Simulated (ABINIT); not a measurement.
# SnS2 (Berndtite-2T) (P-3m1) in ABINIT: notebook, part 2 of 2

ABINIT 10.8.3 (patched build). The steps go on from the part before.

## Step 4: Single point, PBE

Contents of run.abi:

```
pp_dirpath "./"
pseudos "50_Sn_14_2.5_3.0_pbe_n_v1.0.psp8, 16_S_6_1.8_1.9_pbe_n_v1.0.psp8"

acell 3*1.0 Angstrom
rprim
     3.6390000000     0.0000000000     0.0000000000
    -1.8195000000     3.1514664444     0.0000000000
     0.0000000000     0.0000000000     5.8680000000
ntypat 2
znucl 50 16
natom 3
typat 1 2 2
xred
     0.0000000000     0.0000000000     0.0000000000
     0.6666666667     0.3333333333     0.7500000000
     0.3333333333     0.6666666667     0.2500000000

ecut 18.0

kptopt 1
ngkpt 6 6 4
nshiftk 1
shiftk 0.0 0.0 0.0

ixc 11

nband 15
occopt 1

nstep 100
tolvrs 1.0e-10
diemac 6.0

iomode 3
prtwf 0
prtden 0
prteig 0
prtebands 0
enunit 1
prtvol 2
```

Potentials or basis: SPMS NC PBE v1.0.

Launch:

```
> mpirun --bind-to none -np 8 abinit run.abi > log 2>&1
```

run.abo:

```text
.Version 10.8.3 of ABINIT
 Symmetries : space group P-3 m 1 (#164); Bravais hP (primitive hexag.)
================================================================================
 Values of the parameters that define the memory need of the present run
     intxc =       0    ionmov =       0      iscf =       7    lmnmax =       6
     lnmax =       6     mgfft =      45  mpssoang =       3    mqgrid =    3001
     natom =       3  nloc_mem =       1    nspden =       1   nspinor =       1
    nsppol =       1      nsym =      12    n1xccc =    2501    ntypat =       2
    occopt =       1   xclevel =       2
       mpw =        1689          nfft =       40500          nkpt =          24
================================================================================
================================================================================

--------------------------------------------------------------------------------
------------- Echo of variables that govern the present computation ------------
--------------------------------------------------------------------------------
 -outvars: echo values of preprocessed input variables --------
            acell      1.8897261259E+00  1.8897261259E+00  1.8897261259E+00 Bohr
              amu      1.18710000E+02  3.20660000E+01
           diemac      6.00000000E+00
             ecut      1.80000000E+01 Hartree
           enunit           1
              ixc          11
         kptrlatt        6    0    0      0    6    0      0    0    4
          kptrlen      4.12602802E+01
            natom           3
[... 326 lines left out ...]
xc                  : -2.41323744573940E+01
Ewald energy        : -5.87863436535504E+01
psp_core            :  2.94779908224317E+00
local_psp           : -6.84625747666421E+01
non_local_psp       : -8.93775302049114E+00
total_energy        : -9.26237018522270E+01
total_energy_eV     : -2.52041932663353E+03
band_energy         : -6.66735479212344E+00
...

 Cartesian components of stress tensor (hartree/bohr^3)
  sigma(1 1)= -1.42457786E-04  sigma(3 2)=  0.00000000E+00
  sigma(2 2)= -1.42457786E-04  sigma(3 1)=  0.00000000E+00
  sigma(3 3)= -1.25275804E-04  sigma(2 1)=  0.00000000E+00

-Cartesian components of stress tensor (GPa)         [Pressure=  4.0227E+00 GPa]
- sigma(1 1)= -4.19125276E+00  sigma(3 2)=  0.00000000E+00
- sigma(2 2)= -4.19125276E+00  sigma(3 1)=  0.00000000E+00
- sigma(3 3)= -3.68574142E+00  sigma(2 1)=  0.00000000E+00

== END DATASET(S) ==============================================================
================================================================================

 -outvars: echo values of variables after computation  --------
            acell      1.8897261259E+00  1.8897261259E+00  1.8897261259E+00 Bohr
           etotal     -9.2623701852E+01
            fcart      2.6103993555E-29  1.5071147705E-29  2.8912057933E-19
                       2.6103993555E-29 -7.5355738527E-29 -5.0930446444E-03
                      -5.2207987109E-29  6.0284590822E-29  5.0930446444E-03
            rprim      3.6390000000E+00  0.0000000000E+00  0.0000000000E+00
                      -1.8195000000E+00  3.1514664444E+00  0.0000000000E+00
                       0.0000000000E+00  0.0000000000E+00  5.8680000000E+00
           strten     -1.4245778569E-04 -1.4245778581E-04 -1.2527580441E-04
                       0.0000000000E+00  0.0000000000E+00  0.0000000000E+00
           xangst      0.0000000000E+00  0.0000000000E+00  0.0000000000E+00
                       1.8195000000E+00  1.0504888148E+00  4.4010000000E+00
                       1.0167324292E-16  2.1009776296E+00  1.4670000000E+00
             xred      0.0000000000E+00  0.0000000000E+00  0.0000000000E+00
                       6.6666666667E-01  3.3333333333E-01  7.5000000000E-01
                       3.3333333333E-01  6.6666666667E-01  2.5000000000E-01
 Calculation completed.
```

Results:

| Item | Value |
| --- | --- |
| Free energy | -2520.4193 eV |
| Pressure | 4.0 GPa |
| Largest force | 0.262 eV/Å |
| Band gap on the k mesh | 1.42 eV, indirect (least direct gap 1.91 eV) |
| Valence electrons inside the program's atomic spheres | Sn 10.38; S 3.89 |

Forces in eV/Å, atoms in the order of the input:
```
Sn   0.000  0.000  0.000
S    0.000  0.000 -0.262
S    0.000  0.000  0.262
```

Stress tensor (GPa, compression positive):
```
4.19 0.00 0.00
0.00 4.19 0.00
0.00 0.00 3.69
```

Caveat: spin-orbit coupling is left out, which moves the levels of the heavy elements; this functional lacks dispersion, which binds the layers, so the pressure and a relaxed spacing across them are unreliable. A k mesh can miss the band edges.

## Step 5: Single point, HSE06

run.abi, as its differences from that of step 4:

```diff
@@ -24,3 +24,3 @@
 
-ixc 11
+ixc -428
 
@@ -29,5 +29,5 @@
 
-nstep 100
-tolvrs 1.0e-10
+nstep 60
 diemac 6.0
+toldfe 1.0e-7
```

Launch:

```
> mpirun --bind-to none -np 8 abinit run.abi > log 2>&1
```

Results (log left out):

```
Free energy                                           : -2511.8483 eV
Pressure                                              : 0.2 GPa
Largest force                                         : 0.250 eV/Å
Band gap on the k mesh                                : 2.21 eV, indirect (least direct gap 2.58 eV)
Valence electrons inside the program's atomic spheres : Sn 10.35; S 3.88
```

Forces in eV/Å, atoms in the order of the input:
```
Sn   0.000  0.000  0.000
S    0.000  0.000  0.250
S    0.000  0.000 -0.250
```

Stress tensor (GPa, compression positive):
```
 0.48  0.00  0.00
 0.00  0.48  0.00
 0.00  0.00 -0.32
```

Levels at points of the mesh, in eV from the valence-band top:
| k point | band 11 | band 12 | band 13 | band 14 | band 15 |
| --- | --- | --- | --- | --- | --- |
| (0.00, 0.00, 0.00) | -0.25 | -0.25 | 0.00 | 2.77 | 4.56 |
| (0.50, 0.00, 0.00) | -2.80 | -1.04 | -0.18 | 2.48 | 5.42 |
| (0.00, 0.00, 0.50) | -0.79 | -0.09 | -0.09 | 4.01 | 4.62 |
| (0.50, 0.00, 0.50) | -1.99 | -0.73 | -0.57 | 2.24 | 5.69 |

Caveat: Libxc's HSE differs a little from that of other programs; the potentials were made for another functional, which shifts forces and pressure; spin-orbit coupling is left out, which moves the levels of the heavy elements; this functional lacks dispersion, which binds the layers, so the pressure and a relaxed spacing across them are unreliable.

## Step 6: Summary

| level | most SCF steps | gap on the mesh (eV) | pressure (GPa) | largest force (eV/Å) |
| --- | --- | --- | --- | --- |
| PBE | - | 1.42 | 4.0 | 0.26 |
| PBE0 | 60 | 2.93 | -0.2 | 0.32 |
| HSE06 | 60 | 2.21 | 0.2 | 0.25 |

Alike in all rows: task single point; potentials or basis SPMS NC PBE v1.0; no spin polarisation; cell as given; k mesh 6 × 6 × 4; cutoff (eV) 490; smearing fixed.

On the cell as given the gap runs from 1.42 eV (PBE) to 2.93 eV (PBE0). The pressure there spans -0.2 GPa (PBE0) to 4.0 GPa (PBE); a positive pressure means that this level wants a larger cell, a negative one a smaller.

Caveats: spin-orbit coupling is left out, which moves the levels of the heavy elements; this functional lacks dispersion, which binds the layers, so the pressure and a relaxed spacing across them are unreliable; the potentials were made for another functional, which shifts forces and pressure (some runs); Libxc's HSE differs a little from that of other programs (some runs).

Total energies depend on the potentials used, so only differences within one code and one set of settings carry meaning.
